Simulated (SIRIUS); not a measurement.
# MgTe under changes of volume

One of the cells (26.787 Å³/atom); the others are scaled copies at fixed shape and fractional positions:

```
Te Mg
1.0
     0.00000    2.99208    2.99208
     2.99208    0.00000    2.99208
     2.99208    2.99208    0.00000
Te Mg
1 1
Direct
  0.50000 0.50000 0.50000
  0.00000 0.00000 0.00000
```

The cell comes from a database or a generator and needn't be the stable form of this composition.

| Property | Result |
| --- | --- |
| Program | SIRIUS 7.12.0 |
| Functional | PBEsol |
| Potentials or basis | all-electron FP-LAPW |
| Cutoff | 158 eV |
| Basis | apw+lo standard |
| k mesh | 8 × 8 × 8 |
| Occupations | fermi-dirac, width 0.05 eV |
| Spin | no spin polarisation |

```tsv
volume (Å³/atom)	energy over the lowest point (meV/atom)	gap on the mesh (eV)
24.686	7.29	0.47
25.211	1.94	0.46
25.736	0.00	0.45
26.787	6.50	0.43
27.312	?	?
27.837	23.63	0.41
```

What does the run at 27.312 Å³/atom give?

Energy over the lowest point 13.76 meV/atom; gap on the mesh 0.42 eV.

Worked out: A Birch-Murnaghan fit of order 3 (a polynomial in V^(-2/3)) to the other rows has its minimum at 25.73 Å³/atom with B0 = V·E''(V) = 51 GPa and B' = 4.5. It gives 13.84 meV/atom at 27.312 Å³/atom, against the run's 13.76. A straight line through the other rows of the gap, of slope -0.5 eV per unit of ln V, gives 0.42 eV, against the run's 0.42.

Energies are extrapolated to zero smearing.

Caveats: spin-orbit coupling is left out, which moves the levels of the heavy elements.

A mesh can miss the band edges.

Cost: 6 timed runs behind this (PBEsol equation of state; inputs of 2 atoms) took 52 to 57 s of wall time each (median 55 s), on one thread of Arm Neoverse V1. The hosts were shared with other jobs, which can slow a run.
